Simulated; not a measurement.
# What DFT gives for ScFe$_{2}$

```
Sc Fe
1.0
     0.00000    3.51017    3.51017
     3.51017    0.00000    3.51017
     3.51017    3.51017    0.00000
Sc Fe
2 4
Direct
  0.00000 0.00000 0.00000
  0.25000 0.25000 0.25000
  0.62500 0.62500 0.62500
  0.12500 0.62500 0.62500
  0.62500 0.62500 0.12500
  0.62500 0.12500 0.62500
```

Level: r2SCAN, with U_eff = 1.28 eV on Fe d (all-electron-ortho-atomic projectors), spin-orbit coupling; 500 eV; 5×5×5 Γ-centred mesh; gaussian occupations (width 0.0569 eV); the program, fixed geometry.

The state carries no moments; the state need not be the lowest.

Problem. What happens at the Fermi level?

Solution. It is a metal, with about 7.9 states/eV a cell as the mean within 0.25 eV of the Fermi level, mostly Fe d (87 %).

Problem. What does the stress say?

Solution. The pressure is -13.4 GPa (compression positive), so with the atoms held at these fractions the cell would first shrink.

Problem. Which element gives electrons and which takes them?

Solution. Bader charges in e: Sc +1.51, Fe -0.76. In the mean Sc gives up most and Fe takes most.

Origin: a database entry at a rescaled volume. Caveats: started without moments under time reversal, so no moment could form; the k mesh is coarse if the cell is a metal; atoms or cell far from equilibrium.

Cost: the run behind this (6 atoms in its input) needed 2.4 min (wall time) on 2 threads (processor not recorded). The program was a development build.
